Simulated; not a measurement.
Crystal: EuMg2Bi2.

```
Bi Eu Mg
1.0
     4.77160    0.00000    0.00000
    -2.38580    4.13233    0.00000
     0.00000    0.00000    7.83650
Bi Eu Mg
2 1 2
Cartesian
  0.0000 2.7549 5.8780
  2.3858 1.3774 1.9585
  0.0000 0.0000 0.0000
  0.0000 2.7549 2.9183
  2.3858 1.3774 4.9182
```

Program: an electronic-structure code. Alike in all runs: potentials or basis built-in PAW; spin collinear, ferromagnetic start; cell as given; smearing fermi-dirac 0.05 eV.

**Question.** Order these runs on this cell by their pressure, lowest first.
A. level LDA; k mesh 7 × 7 × 4; cutoff (eV) 420; points for each segment of the path 14
B. level BLYP; k mesh 7 × 7 × 4; cutoff (eV) 420; points for each segment of the path 14
C. level r2SCAN+U; U Eu f U = 5 eV; k mesh 5 × 5 × 3; cutoff (eV) 500; hubbard projectors ortho-atomic (the default); double counting fll (the default)

**Answer.** A (-2.0 GPa), C (0.8 GPa), B (2.9 GPa).

Caveats: the PAW data sets come from PBE, with cores solved anew for the run's functional, which leaves a small shift of forces and pressure; the magnetic or orbital state may not be the lowest (some runs); the density of states is complete only up to the lowest level of the last band computed (some runs).

Not every run made on this cell is shown here.

Time and hardware: 3 timed runs behind this (inputs of 5 atoms) took 32 to 45 s of wall time each, on 2 threads of Arm Neoverse V2 or Intel Xeon 6975P-C (Granite Rapids). Among them: BLYP band structure, 32 s; LDA band structure, 45 s. The times give a sense of scale, and aren't a controlled comparison. The hosts were shared, and the program was a development build.
